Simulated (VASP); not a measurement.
A run of VASP 6.6.1 is set up as follows.

The input INCAR:

```
SYSTEM = CdP2
PREC = Accurate
ENCUT = 520
EDIFF = 1E-7
ISMEAR = 0
SIGMA = 0.1
LREAL = Auto
LASPH = .TRUE.
NELM = 100
ALGO = Fast
ISIF = 2
LWAVE = .FALSE.
LCHARG = .FALSE.
GGA = PE
NBANDS = 106
```

KPOINTS

```
regular mesh
0
G
  4 4 1
  0 0 0
```

File POSCAR:

```
CdP2
1.0
    5.3155021000      0.0000000000      0.0000000000
    0.0000000000      5.3155021000      0.0000000000
    0.0000000000      0.0000000000     19.8464662600
Cd P
8 16
Direct
    0.3465438000      0.8730357700      0.4516480800
    0.6534562000      0.1269642300      0.9516480800
    0.8730357700      0.3465438000      0.5483519200
    0.3730357700      0.1534562000      0.7016480800
    0.6269642300      0.8465438000      0.2016480800
    0.1534562000      0.3730357700      0.2983519200
    0.8465438000      0.6269642300      0.7983519200
    0.1269642300      0.6534562000      0.0483519200
    0.5242504000      0.5197451500      0.3740477200
    0.4757496000      0.4802548500      0.8740477200
    0.5197451500      0.5242504000      0.6259522800
    0.0197451500      0.9757496000      0.6240477200
    0.9802548500      0.0242504000      0.1240477200
    0.9757496000      0.0197451500      0.3759522800
    0.0242504000      0.9802548500      0.8759522800
    0.4802548500      0.4757496000      0.1259522800
    0.7858067500      0.3075223400      0.0654657800
    0.1924776600      0.2858067500      0.8154657800
    0.8075223400      0.7141932500      0.3154657800
    0.2858067500      0.1924776600      0.1845342200
    0.7141932500      0.8075223400      0.6845342200
    0.2141932500      0.6924776600      0.5654657800
    0.3075223400      0.7858067500      0.9345342200
    0.6924776600      0.2141932500      0.4345342200
```

Potentials or basis: VASP PAW PBE potentials, release 64 (Cd, P).

Launch:

```console
$ cat potpaw_PBE.64/Cd/POTCAR potpaw_PBE.64/P/POTCAR > POTCAR
$ mpirun -np 1 vasp_std > vasp.out
```

Problem. Estimate the largest force.

Solution. 0.145 eV/Å.

Problem. Estimate the pressure.

Solution. 1.6 GPa.

Problem. What does it give for the band gap on the k mesh?

Solution. 1.55 eV, indirect (least direct gap 1.64 eV).

Forces in eV/Å, atoms in the order of the input:
```
Cd   0.010  0.011  0.009
Cd  -0.010 -0.011  0.009
Cd   0.011  0.010 -0.009
Cd   0.011 -0.010  0.009
Cd  -0.011  0.010  0.009
Cd  -0.010  0.011 -0.009
Cd   0.010 -0.011 -0.009
Cd  -0.011 -0.010 -0.009
P   -0.141  0.025  0.022
P    0.141 -0.025  0.022
P    0.025 -0.141 -0.022
P    0.025  0.141  0.022
P   -0.025 -0.141  0.022
P    0.141  0.025 -0.022
P   -0.141 -0.025 -0.022
P   -0.025  0.141 -0.022
P    0.024  0.059 -0.120
P   -0.059  0.024 -0.120
P    0.059 -0.024 -0.120
P    0.024 -0.059  0.120
P   -0.024  0.059  0.120
P   -0.024 -0.059 -0.120
P    0.059  0.024  0.120
P   -0.059 -0.024  0.120
```

Caveat: an odd mesh through Γ misses points on the zone boundary, where band edges often lie.

Cost: the PBE single point behind this (24 atoms in its input) needed 4.9 min of wall time on one MPI rank of Intel Xeon 6975P-C (Granite Rapids). The host was shared, so the time is rough.
